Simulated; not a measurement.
# CdSe2: the cost of one run

Program: an electronic-structure code. Level of theory: DFT PBEsol, scalar-relativistic, plane waves, PAW. These are calculated values, not measurements.

1 further run of the same task is left out (set aside as unsound or not needed).

**1. The system as given**

The structure is cubic, space group Pa-3 (No. 205). Conventional cell: a = 6.239 Å, b = 6.239 Å, c = 6.239 Å, α = 90.00°, β = 90.00°, γ = 90.00°. Zn (site symmetry -3) is surrounded by 6 Se at 2.62 Å. Around Se (site symmetry 3) lie 1 Se at 2.38 Å and 3 Zn at 2.62 Å.

Coordinates:

```
CELL_PARAMETERS angstrom
6.23922 0.00000 0.00000
0.00000 6.23922 0.00000
0.00000 0.00000 6.23922
ATOMIC_POSITIONS crystal
Zn 0.50000 0.50000 0.00000
Zn 0.50000 0.00000 0.50000
Zn 0.00000 0.50000 0.50000
Zn 0.00000 0.00000 0.00000
Se 0.10996 0.89004 0.39004
Se 0.89004 0.39004 0.10996
Se 0.39004 0.10996 0.89004
Se 0.60996 0.60996 0.60996
Se 0.89004 0.10996 0.60996
Se 0.10996 0.60996 0.89004
Se 0.60996 0.89004 0.10996
Se 0.39004 0.39004 0.39004
```

It goes back to an entry of the Materials Project, which need not be the stable form.

It is the result of an earlier relaxation at this level (volume 20.24 Å³/atom; gap on the mesh: 0.72 eV).

**2. The substitution Zn → Cd**

CdSe2 starts from the relaxed positions of ZnSe2, with all lengths scaled by 1.040, a guess from tabulated radii.

**3. Probe: one point at the start (CdSe2)**

input.yaml

```yaml
crystal:
  lattice:
    - [6.4892604784, 0.0, 0.0]
    - [0.0, 6.4892604784, 0.0]
    - [0.0, 0.0, 6.4892604784]
  atoms:
    - { symbol: Cd, position: [0.5, 0.5, 0.0] }
    - { symbol: Cd, position: [0.5, 0.0, 0.5] }
    - { symbol: Cd, position: [0.0, 0.5, 0.5] }
    - { symbol: Cd, position: [0.0, 0.0, 0.0] }
    - { symbol: Se, position: [0.1099629541, 0.8900370459, 0.3900370459] }
    - { symbol: Se, position: [0.8900370459, 0.3900370459, 0.1099629541] }
    - { symbol: Se, position: [0.3900370459, 0.1099629541, 0.8900370459] }
    - { symbol: Se, position: [0.6099629541, 0.6099629541, 0.6099629541] }
    - { symbol: Se, position: [0.8900370459, 0.1099629541, 0.6099629541] }
    - { symbol: Se, position: [0.1099629541, 0.6099629541, 0.8900370459] }
    - { symbol: Se, position: [0.6099629541, 0.8900370459, 0.1099629541] }
    - { symbol: Se, position: [0.3900370459, 0.3900370459, 0.3900370459] }
basis:
  ecutwfc: 420
kpoints:
  mp_grid: { grid: [4, 4, 4] }
hamiltonian:
  xc: pbesol
scf:
  occupations: { method: gaussian, width: 0.1 }
output:
  forces: true
  stress: true
  eigenvalues: true
```

Started as:

```
> dft run input.yaml --threads 2 --pin off --max-ram 5120MiB --backend cpu --events-out ev --progress --plain --runs-dir out
```

Q: Estimate wall time and peak memory on 2 threads of AMD EPYC (Zen 3), shared host.

About 31 s, with a peak of 0.83 GiB.
